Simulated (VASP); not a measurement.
The system is LaP2Ru2.

```xyz
5
Lattice="-2.0127 2.0127 5.4756 2.0127 -2.0127 5.4756 2.0127 2.0127 -5.4756" Properties=species:S:1:pos:R:3 pbc="T T T"
La    0.0000    0.0000    0.0000
P     0.0000    0.0000    7.0645
P     0.0000    0.0000    3.8867
Ru    0.0000    2.0127    2.7378
Ru    2.0127    0.0000    2.7378
```

The cell is a database's computed one.

```yaml
Program: VASP 6.6.1
Task: relaxation of cell and atoms
Functional: PBE
Potentials_or_basis: VASP PAW PBE potentials, release 64 (La, P, Ru_pv)
Cutoff: 600 eV
k_mesh: 14 × 14 × 14
Occupations: methfessel-paxton, width 0.1 eV
Spin: no spin polarisation
```

At the start: pressure 1.9 GPa; volume 17.75 Å³/atom.

Problem. How do energy, volume and symmetry change on relaxing?

Solution. Over 10 steps the energy falls by 2.5 meV/atom and the volume is 17.79 Å³/atom (+0.2 %); space group I4/mmm (No. 139, to 0.05 Å).

Step by step:
| step | energy change (eV) | largest force (eV/Å) | pressure (GPa) | volume (Å³) |
| --- | --- | --- | --- | --- |
| 1 | 0.0000 | 0.3735 | 1.85 | 88.73 |
| 2 | 0.0141 | 0.2498 | -3.70 | 91.39 |
| 3 | -0.0088 | 0.1259 | -0.34 | 89.73 |
| 4 | -0.0110 | 0.0682 | -0.20 | 89.45 |
| 5 | -0.0123 | 0.0216 | 0.04 | 89.01 |
| 6 | -0.0123 | 0.0271 | 0.05 | 88.98 |
| 7 | -0.0127 | 0.0160 | -0.10 | 89.00 |
| 8 | -0.0127 | 0.0164 | -0.10 | 89.00 |
| 9 | -0.0126 | 0.0244 | 0.22 | 88.83 |
| 10 | -0.0127 | 0.0013 | 0.02 | 88.93 |

Final structure:
```
La P Ru
1.0
    -2.02301    2.02301    5.43265
     2.02301   -2.02301    5.43265
     2.02301    2.02301   -5.43265
La P Ru
1 2 2
Direct
  0.00000 0.00000 0.00000
  0.64291 0.64291 0.00000
  0.35709 0.35709 0.00000
  0.75000 0.25000 0.50000
  0.25000 0.75000 0.50000
```

The PBE cell relaxation behind this (5 atoms in its input) took 44 min on 2 MPI ranks of Intel Xeon 6975P-C (Granite Rapids). Command: `mpirun -np 2 vasp_std > vasp.out`. The host was shared, so the time is rough.
